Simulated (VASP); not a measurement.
# CsI (Fm-3m) in VASP: notebook

The runs below take CsI through single point, relaxation of cell and atoms, with PBE+D3(BJ).

All numbers are computed with VASP 6.6.1; they aren't measurements. Logs are shortened: lines on timing, memory, paths and dates and some standing lists are left out, and cuts for length are marked.

## (1) The structure

Symmetry: Fm-3m, No. 225, cubic system. Conventional cell: a = 7.696 Å, b = 7.696 Å, c = 7.696 Å, α = 90.00°, β = 90.00°, γ = 90.00°. Around Cs (site symmetry m-3m) lie 6 I at 3.85 Å. I (site symmetry m-3m) has 6 Cs at 3.85 Å as nearest neighbours.

The cell comes from a database or a generator and needn't be the stable form of this composition.

## (2) Single point, PBE+D3(BJ)

INCAR reads:

```
SYSTEM = CsI
  PREC = Accurate
  ENCUT = 520
  EDIFF = 1E-6
  ISMEAR = 0
  SIGMA = 0.02
  LREAL = .FALSE.
  LASPH = .TRUE.
  NELM = 100
  ALGO = Normal
  ISIF = 2
  LWAVE = .FALSE.
  LCHARG = .TRUE.
  GGA = PE
  IVDW = 12
  LELF = .TRUE.
  LVHAR = .TRUE.
  NBANDS = 15
```

KPOINTS reads:

```
Automatic mesh
0
G
  6 6 6
  0 0 0
```

POSCAR reads:

```
CsI
1.0
    0.0000000000      3.8477546660      3.8477546660
    3.8477546660      0.0000000000      3.8477546660
    3.8477546660      3.8477546660      0.0000000000
Cs I
1 1
Direct
    0.0000000000      0.0000000000      0.0000000000
    0.5000000000      0.5000000000      0.5000000000
```

Potentials or basis: VASP PAW PBE potentials, release 64 (Cs_sv, I).

Run with:

```console
cat potpaw_PBE.64/Cs_sv/POTCAR potpaw_PBE.64/I/POTCAR > POTCAR
mpirun -np 1 vasp_std > vasp.out
```

OUTCAR:

```text
SYSTEM = CsI
   PREC = Accurate
   ENCUT = 520
   EDIFF = 1E-6
   ISMEAR = 0
   LREAL = .FALSE.
   LASPH = .TRUE.
   NELM = 100
   ISIF = 2
   GGA = PE
   IVDW = 12
 IVDW          = 12

 ion  position               nearest neighbor table
   1  0.000  0.000  0.000-
   2  0.500  0.500  0.500-

  LATTYP: Found a face centered cubic cell.
 ALAT       =     7.6955093320

  Lattice vectors:

 A1 = (   0.0000000000,   3.8477546660,   3.8477546660)
 A2 = (   3.8477546660,   0.0000000000,   3.8477546660)
 A3 = (   3.8477546660,   3.8477546660,   0.0000000000)

Analysis of symmetry for initial positions (statically):
=====================================================================
 Subroutine PRICEL returns:
 Original cell was already a primitive cell.

 Routine SETGRP: Setting up the symmetry group for a
 face centered cubic supercell.

 Subroutine GETGRP returns: Found 48 space group operations
 (whereof 48 operations were pure point group operations)
 out of a pool of 48 trial point group operations.

The static configuration has the point symmetry O_h .

Analysis of symmetry for dynamics (positions and initial velocities):
=====================================================================
 Subroutine PRICEL returns:
 Original cell was already a primitive cell.

 Routine SETGRP: Setting up the symmetry group for a
 face centered cubic supercell.

 Subroutine GETGRP returns: Found 48 space group operations
 (whereof 48 operations were pure point group operations)
 out of a pool of 48 trial point group operations.

The dynamic configuration has the point symmetry O_h .

 Subroutine INISYM returns: Found 48 space group operations
 (whereof 48 operations are pure point group operations),
 and found     1 'primitive' translations

----------------------------------------------------------------------------------------

                                     Primitive cell

  volume of cell :     113.9337

  direct lattice vectors                    reciprocal lattice vectors
     0.000000000  3.847754666  3.847754666    -0.129945915  0.129945915  0.129945915
     3.847754666  0.000000000  3.847754666     0.129945915 -0.129945915  0.129945915
     3.847754666  3.847754666  0.000000000     0.129945915  0.129945915 -0.129945915

  length of vectors
     5.441546833  5.441546833  5.441546833     0.225072927  0.225072927  0.225072927

  position of ions in fractional coordinates (direct lattice)
     0.000000000  0.000000000  0.000000000
     0.500000000  0.500000000  0.500000000

  ion indices of the primitive-cell ions
   primitive index   ion index
                 1           1
                 2           2

----------------------------------------------------------------------------------------

 KPOINTS: Automatic mesh

Automatic generation of k-mesh.
 Grid dimensions read from file:
 generate k-points for:    6    6    6

 Generating k-lattice:

  Cartesian coordinates                     Fractional coordinates (reciprocal lattice)
    -0.021657652  0.021657652  0.021657652     0.166666667  0.000000000  0.000000000
     0.021657652 -0.021657652  0.021657652     0.000000000  0.166666667  0.000000000
     0.021657652  0.021657652 -0.021657652     0.000000000  0.000000000  0.166666667

  Length of vectors
     0.037512154  0.037512154  0.037512154

  Shift w.r.t. Gamma in fractional coordinates (k-lattice)
     0.000000000  0.000000000  0.000000000

 Subroutine IBZKPT returns following result:
 ===========================================

 Found     16 irreducible k-points:

 Following reciprocal coordinates:
            Coordinates               Weight
  0.000000  0.000000  0.000000      1.000000
  0.166667  0.000000  0.000000      8.000000
  0.333333  0.000000  0.000000      8.000000
  0.500000  0.000000  0.000000      4.000000
  0.166667  0.166667  0.000000      6.000000
  0.333333  0.166667  0.000000     24.000000
[... 8 lines left out ...]
 -0.333333  0.333333  0.166667     24.000000
 -0.333333  0.500000  0.166667     12.000000
   k-points           NKPTS =     16   k-points in BZ     NKDIM =     16   number of bands    NBANDS=     15
   number of dos      NEDOS =    301   number of ions     NIONS =      2
   total plane-waves  NPLWV =  64000
   dimension x,y,z NGX =    40 NGY =   40 NGZ =   40
   dimension x,y,z NGXF=    80 NGYF=   80 NGZF=   80
   ions per type =               1   1
   NGX,Y,Z   is equivalent  to a cutoff of  12.22, 12.22, 12.22 a.u.
   NGXF,Y,Z  is equivalent  to a cutoff of  24.44, 24.44, 24.44 a.u.
 SYSTEM =  CsI
   PREC   = accura    normal or accurate (medium, high low for compatibility)
   ISTART =      0    job   : 0-new  1-cont  2-samecut
   ICHARG =      2    charge: 1-file 2-atom 10-const
   ISPIN  =      1    spin polarized calculation?
   LNONCOLLINEAR =      F non collinear calculations
   LSORBIT =      F    spin-orbit coupling
   LASPH  =      T    aspherical Exc in radial PAW
   ENCUT  =  520.0 eV  38.22 Ry    6.18 a.u.  10.12 10.12 10.12*2*pi/ulx,y,z
   NELM   =    100;   NELMIN=  2; NELMDL= -5     # of ELM steps
   EDIFF  = 0.1E-05   stopping-criterion for ELM
   LREAL  =      F    real-space projection
   EDIFFG = 0.1E-04   stopping-criterion for IOM
   NSW    =      0    number of steps for IOM
   IBRION =     -1    ionic relax: 0-MD 1-quasi-New 2-CG
   NFREE  =      0    steps in history (QN), initial steepest desc. (CG)
   ISIF   =      2    stress and relaxation
   ISYM   =      2    0-nonsym 1-usesym 2-fastsym
   POTIM  = 0.5000    time-step for ionic-motion
   TEBEG  =    0.0;   TEEND  =   0.0 temperature during run
   PSTRESS=    0.0 pullay stress
   NELECT =      16.0000    total number of electrons
   NUPDOWN=      -1.0000    fix difference up-down
   EMIN   =  10.00;   EMAX   =-10.00  energy-range for DOS
   EFERMI =   0.00;   METHOD = LEGACY
   ISMEAR =     0;   SIGMA  =   0.02  broadening in eV -4-tet -1-fermi 0-gaus
   EFERMI_NEDOS =   21; number of points for ismear=-14 and -15
   IALGO  =     38    algorithm
   IMIX   =      4    mixing-type and parameters
     AMIX     =   0.40;   BMIX     =  1.00
     AMIX_MAG =   1.60;   BMIX_MAG =  1.00
  volume/ion in A,a.u.               =      56.97       384.43
  Fermi-wavevector in a.u.,A,eV,Ry     =   0.850937  1.608038  9.851896  0.724094
  Thomas-Fermi vector in A             =   1.966992
   LORBIT       =      0    0 simple, 1 ext, 2 COOP (PROOUT), +10 PAW based schemes
   GGA     = PE    functional components
   LHFCALC =     F    Hartree Fock is set to
   AEXX    =    0.0000 exact exchange contribution
   IVDW    =    12    specifies the selected vdW correction
   LEPSILON=     F    determine dielectric tensor
   LRPA    =     F    only Hartree local field effects (RPA)
 non-spin polarized calculation
 Gauss-broadening in eV      SIGMA  =   0.02
  energy-cutoff  :      520.00
  volume of cell :      113.93
 maximum number of plane-waves:      3119
   NGX = 21   NGY = 21   NGZ = 21

 number of electron      15.9999998 magnetization

 Free energy of the ion-electron system (eV)
  ---------------------------------------------------
  ext. energy  EPLUGINS =         0.00000000
  ---------------------------------------------------
  free energy    TOTEN  =        -5.49369407 eV

  energy without entropy =       -5.49369407  energy(sigma->0) =       -5.49369407

 E-fermi :  -0.4368     XC(G=0):  -6.8961

 val. band max:       -0.5537531759   @ k =   0.0000   0.0000   0.0000
 cond. band min:       3.4348722796   @ k =   0.0000   0.0000   0.0000
 fundamental gap:      3.9886254556
 Fermi energy:        -0.4367744042

 k-point     1 :       0.0000    0.0000    0.0000
  band No.  band energies     occupation
      1     -20.4303      2.00000
      2     -10.7800      2.00000
      3      -7.2334      2.00000
      4      -7.2334      2.00000
      5      -7.2334      2.00000
      6      -0.5538      2.00000
      7      -0.5538      2.00000
      8      -0.5538      2.00000
      9       3.4349      0.00000
     10       5.1086      0.00000
     11       5.1086      0.00000
     12       5.1086      0.00000
     13       5.6846      0.00000
     14       5.6846      0.00000
     15       8.3229      0.00000

 k-point     2 :       0.1667    0.0000    0.0000
  band No.  band energies     occupation
      1     -20.4279      2.00000
      2     -10.7926      2.00000
      3      -7.2341      2.00000
      4      -7.2341      2.00000
      5      -7.2195      2.00000
      6      -0.8084      2.00000
      7      -0.6540      2.00000
      8      -0.6540      2.00000
      9       3.9847      0.00000
     10       5.0893      0.00000
     11       5.3763      0.00000
     12       5.3763      0.00000
     13       6.0797      0.00000
     14       6.0797      0.00000
     15       9.0690      0.00000

 k-point     3 :       0.3333    0.0000    0.0000
  band No.  band energies     occupation
      1     -20.4231      2.00000
      2     -10.8174      2.00000
      3      -7.2355      2.00000
      4      -7.2355      2.00000
      5      -7.1920      2.00000
      6      -1.2171      2.00000
      7      -0.8378      2.00000
      8      -0.8378      2.00000
      9       4.9653      0.00000
     10       5.4698      0.00000
     11       6.1243      0.00000
     12       6.1243      0.00000
     13       7.0811      0.00000
     14       7.0811      0.00000
     15       8.8601      0.00000

 k-point     4 :       0.5000    0.0000    0.0000
  band No.  band energies     occupation
      1     -20.4207      2.00000
      2     -10.8297      2.00000
      3      -7.2362      2.00000
      4      -7.2362      2.00000
      5      -7.1782      2.00000
      6      -1.3902      2.00000
      7      -0.9228      2.00000
      8      -0.9228      2.00000
      9       5.3922      0.00000
     10       5.8893      0.00000
     11       6.8905      0.00000
     12       6.8905      0.00000
     13       7.7709      0.00000
     14       7.7709      0.00000
     15       8.4290      0.00000
[... 163 lines left out ...]
 k-point    14 :       0.5000    0.3333    0.1667
  band No.  band energies     occupation
      1     -20.4202      2.00000
      2     -10.7911      2.00000
      3      -7.3163      2.00000
      4      -7.2877      2.00000
      5      -7.2230      2.00000
      6      -1.1186      2.00000
      7      -0.8566      2.00000
      8      -0.7048      2.00000
      9       4.6760      0.00000
     10       5.3540      0.00000
     11       6.4921      0.00000
     12       6.9098      0.00000
     13       7.1529      0.00000
     14       7.5388      0.00000
     15       8.2296      0.00000

 k-point    15 :      -0.3333    0.3333    0.1667
  band No.  band energies     occupation
      1     -20.4187      2.00000
      2     -10.7869      2.00000
      3      -7.3348      2.00000
      4      -7.3260      2.00000
      5      -7.2096      2.00000
      6      -1.0969      2.00000
      7      -0.8289      2.00000
      8      -0.8122      2.00000
      9       5.2239      0.00000
     10       5.3351      0.00000
     11       6.5266      0.00000
     12       6.5315      0.00000
     13       7.4698      0.00000
     14       8.3159      0.00000
     15       8.3216      0.00000

 k-point    16 :      -0.3333    0.5000    0.1667
  band No.  band energies     occupation
      1     -20.4180      2.00000
      2     -10.7660      2.00000
      3      -7.3947      2.00000
      4      -7.3379      2.00000
      5      -7.2347      2.00000
      6      -0.9280      2.00000
      7      -0.8169      2.00000
      8      -0.7212      2.00000
      9       4.4861      0.00000
     10       5.9945      0.00000
     11       6.0091      0.00000
     12       6.6033      0.00000
     13       7.3512      0.00000
     14       7.9190      0.00000
     15       8.7776      0.00000

------------------------ aborting loop because EDIFF is reached ----------------------------------------

 Edisp (eV)   -0.38578

 E8    (eV) :    -0.1993

  FORCE on cell =-STRESS in cart. coord.  units (eV):
  Direction    XX          YY          ZZ          XY          YZ          ZX
  --------------------------------------------------------------------------------------
  -------------------------------------------------------------------------------------
  Total       0.03762     0.03762     0.03762     0.00000    -0.00000     0.00000
  in kB       0.52908     0.52908     0.52908     0.00000    -0.00000     0.00000
  external pressure =        0.53 kB  Pullay stress =        0.00 kB

 VOLUME and BASIS-vectors are now :
 -----------------------------------------------------------------------------
  energy-cutoff  :      520.00
  volume of cell :      113.93
      direct lattice vectors                 reciprocal lattice vectors
     0.000000000  3.847754666  3.847754666    -0.129945915  0.129945915  0.129945915
     3.847754666  0.000000000  3.847754666     0.129945915 -0.129945915  0.129945915
     3.847754666  3.847754666  0.000000000     0.129945915  0.129945915 -0.129945915

 POSITION                                       TOTAL-FORCE (eV/Angst)
 -----------------------------------------------------------------------------------
      0.00000      0.00000      0.00000        -0.000000     -0.000000     -0.000000
      3.84775      3.84775      3.84775         0.000000      0.000000      0.000000
 -----------------------------------------------------------------------------------
    total drift:                                0.000000     -0.000000     -0.000000

  FREE ENERGIE OF THE ION-ELECTRON SYSTEM (eV)
  ---------------------------------------------------
  free  energy   TOTEN  =        -5.8794757295 eV

  energy  without entropy=       -5.8794757295  energy(sigma->0) =       -5.87947573
```

Wall time 60 s (1 thread of AMD EPYC 7R43 (Zen 3), shared host); peak memory 0.21 GiB.

Results:

```yaml
Free_energy: -5.8795 eV
Pressure: 0.1 GPa
Band_gap_on_the_k_mesh: 3.99 eV, direct
Dispersion_energy_per_atom: -0.193 eV
```

Caveat: spin-orbit coupling is left out, which moves the levels of the heavy elements.

## (3) Relaxation of cell and atoms, PBE+D3(BJ)

This run uses another cell than the first one, of 59.55 Å³/atom, 1.045 times its volume.

INCAR reads:

```
ALGO = Normal ; EDIFF = 1E-6
EDIFFG = -0.01 ; ENCUT = 600
GGA = PE ; IBRION = 2
ISIF = 3 ; ISMEAR = 0
IVDW = 12 ; LASPH = True
LCHARG = False ; LREAL = False
LWAVE = False ; NELM = 60
NSW = 100 ; PREC = Accurate
SIGMA = 0.02
```

KPOINTS reads:

```
k-points
0
Gamma
  6 6 6
```

POSCAR reads:

```
CsI
1.0
    0.0000000000      3.9050812700      3.9050812700
    3.9050812700      0.0000000000      3.9050812700
    3.9050812700      3.9050812700      0.0000000000
Cs I
1 1
Direct
    0.0000000000      0.0000000000      0.0000000000
    0.5000000000      0.5000000000      0.5000000000
```

Potentials or basis: VASP PAW PBE potentials, release 64 (Cs_sv, I).

Run with:

```console
cat potpaw_PBE.64/Cs_sv/POTCAR potpaw_PBE.64/I/POTCAR > POTCAR
mpirun -np 1 vasp_std > vasp.out
```

Run time: 2.1 min. Hardware: 1 thread of AMD EPYC 7R43 (Zen 3), shared host; peak memory 0.31 GiB.

Results (log left out):

- Free energy: -5.8797 eV
- Relaxed volume: 57.27 Å³/atom
- Relaxed cell: a = 5.451 Å, b = 5.451 Å, c = 5.451 Å, α = 60.00°, β = 60.00°, γ = 60.00°
- Space group after relaxing (to 0.05 Å): Fm-3m (No. 225)
- Energy gained by relaxing: 2.6 meV/atom
- Ionic steps: 4
- Pressure after relaxing: 0.0 GPa
- Band gap on the k mesh: 3.98 eV, direct
- Dispersion energy per atom: -0.192 eV

The path:
```tsv
step	energy change (eV)	largest force (eV/Å)	pressure (GPa)	volume (Å³)
1	0.0000	0.0000	-0.34	119.10
2	-0.0037	0.0000	-0.19	116.92
3	-0.0051	0.0000	-0.03	114.94
4	-0.0051	0.0000	-0.02	114.53
```

Final structure:
```
Cs I
1.0
     0.00000    3.85447    3.85447
     3.85447    0.00000    3.85447
     3.85447    3.85447    0.00000
Cs I
1 1
Cartesian
  3.8545 0.0000 3.8545
  3.8545 3.8545 3.8545
```

Levels at points of the mesh, in eV from the valence-band top:
```tsv
k point	band 4	band 5	band 6	band 7	band 8	band 9	band 10	band 11	band 12
(0.00, 0.00, 0.00)	-6.69	-6.69	0.00	0.00	0.00	3.98	5.66	5.66	5.66
(0.50, 0.00, 0.00)	-6.69	-6.63	-0.83	-0.36	-0.36	5.94	6.43	7.43	7.43
(0.50, 0.50, 0.00)	-6.76	-6.76	-0.29	-0.10	-0.10	4.44	5.99	7.03	7.47
```

Caveat: spin-orbit coupling is left out, which moves the levels of the heavy elements.

## (4) Single point, PBE+D3(BJ)

This run uses another cell than the first one, of 59.55 Å³/atom, 1.045 times its volume.

INCAR reads:

```
PREC = Accurate
ENCUT = 520
EDIFF = 1E-6
ISMEAR = 0
SIGMA = 0.1
LREAL = F
LASPH = T
NELM = 80
ALGO = Fast
ISIF = 2
LWAVE = F
LCHARG = T
GGA = PE
IVDW = 12
LELF = T
LVHAR = T
NBANDS = 15
```

KPOINTS reads:

```
Automatic mesh
0
Gamma
  4 4 4
```

POSCAR is that of step 3.

Run with:

```console
cat potpaw_PBE.64/Cs_sv/POTCAR potpaw_PBE.64/I/POTCAR > POTCAR
mpirun -np 1 vasp_std > vasp.out
```

Run time: 45 s. Hardware: 1 thread of AMD EPYC 7R43 (Zen 3), shared host; peak memory 0.22 GiB.

Results (log left out):

```
Free energy                : -5.8745 eV
Pressure                   : -0.3 GPa
Band gap on the k mesh     : 3.90 eV, direct
Dispersion energy per atom : -0.184 eV
```

Levels at points of the mesh, in eV from the valence-band top:
```
           k point  band 4  band 5  band 6  band 7  band 8  band 9  band 10  band 11  band 12  band 13
(0.00, 0.00, 0.00)   -6.76   -6.76    0.00    0.00    0.00    3.90     5.67     5.67     5.67     6.21
(0.50, 0.00, 0.00)   -6.76   -6.72   -0.77   -0.33   -0.33    5.86     6.34     7.35     7.35     8.23
(0.50, 0.50, 0.00)   -6.82   -6.82   -0.29   -0.10   -0.10    4.48     5.87     6.98     7.34     7.88
```

Caveat: spin-orbit coupling is left out, which moves the levels of the heavy elements. PBE gaps usually lie below the measured ones, often by a third to a half.

## (5) Overview

| task | cell | k mesh | cutoff (eV) | smearing | gap on the mesh (eV) | pressure (GPa) |
| --- | --- | --- | --- | --- | --- | --- |
| single point | Fm-3m, 56.97 Å³/atom | 6 × 6 × 6 | 520 | gaussian 0.02 eV | 3.99 | 0.1 |
| relaxation of cell and atoms | relaxed | 6 × 6 × 6 | 600 | gaussian 0.02 eV | 3.98 | 0.0 |
| single point | Fm-3m, 59.55 Å³/atom | 4 × 4 × 4 | 520 | gaussian 0.1 eV | 3.90 | -0.3 |

Alike in all rows: level PBE+D3(BJ); potentials or basis VASP PAW PBE potentials, release 64 (Cs_sv, I); no spin polarisation.

Caveats: spin-orbit coupling is left out, which moves the levels of the heavy elements.

Absolute energies hang on the potentials; compare differences alone.
